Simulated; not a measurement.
**NiSb on a mismatched substrate**

The calculation used DFT PBE, scalar-relativistic, plane waves, PAW. Settings: 420 eV cutoff, 18×18×10 k-mesh, Gaussian smearing of 0.10 eV, no spin polarisation.

Starting point, cell and atoms relaxed:

```xyz
4
Lattice="3.9760 0.0000 0.0000 -1.9880 3.4433 0.0000 0.0000 0.0000 5.1569" Properties=species:S:1:pos:R:3 pbc="T T T"
Ni    0.0000    0.0000    0.0000
Ni    0.0000    0.0000    2.5784
Sb    0.0000    2.2955    1.2892
Sb    1.9880    1.1478    3.8677
```

The a-b plane is strained alike in both directions, as on a substrate, while c and the atoms relax within the symmetry that the strain leaves. Stress is positive in compression; energies are free energies at the smearing used, per atom. In a metal the modulus and the response of c depend on the k mesh and the smearing, and in simple metals such as Al they can be off by tens of per cent.

| strain (%) | c (Å) | σ in plane (GPa) | ΔE (meV/atom) |
| --- | --- | --- | --- |
| -3.0 | 5.3034 | 6.51 | 20.66 |
| -2.0 | 5.2497 | 4.22 | 8.87 |
| -1.0 | 5.2028 | 1.98 | 2.07 |
| +0.0 | 5.1569 | -0.04 | 0.00 |
| +1.0 | 5.1138 | -1.89 | 2.18 |
| +2.0 | 5.0719 | -3.58 | 8.25 |
| +3.0 | 5.0335 | -5.18 | 17.96 |

Get the biaxial modulus twice, from the stresses and from the energies of the innermost pair.

From stress: M = −Δσ/Δε = (1.98 − (-1.89)) / 0.020 = 194 GPa. Two in-plane directions each store σε/2, so the energy density is Mε²: M = (mean ΔE)/(V ε²) = 2.13 meV / (17.650 Å³ × 0.010²) × 0.16022 GPa Å³/meV = 193 GPa. The two agree.

How well does Mε², with M from the stresses, predict the outermost points?

19.2 meV predicted against 20.7 computed at -3.0 %; 19.2 meV predicted against 18.0 computed at +3.0 %. Compression costs more than stretching, the usual sign of bonds that stiffen as they shorten.

How does c respond, and up to what thickness can a film with 1 % or 2 % misfit stay coherent on a thick substrate?

c answers with ε_c = −0.86 ε. In an isotropic solid that ratio is 2ν/(1 − ν), so ν = r/(2 + r) = 0.30. A film of thickness h stores Mε²h per area, 19.4 mJ/m² per nm at 1 %. The Matthews–Blakeslee balance for pure edge misfit dislocations, h = b/(8πf(1 + ν)) × (ln(h/b) + 1), with b taken as the in-plane vector a = 3.98 Å, solved by iteration, gives 4.0 nm at f = 1 % and 1.4 nm at 2 %. This is an isotropic estimate in which the moduli cancel; the real Burgers vector, glide system, anisotropy and slow kinetics can shift it by a factor of a few, mostly upward.

Cost: 7 runs of about 12 core-minutes in all, on Arm Neoverse V2 (shared hosts).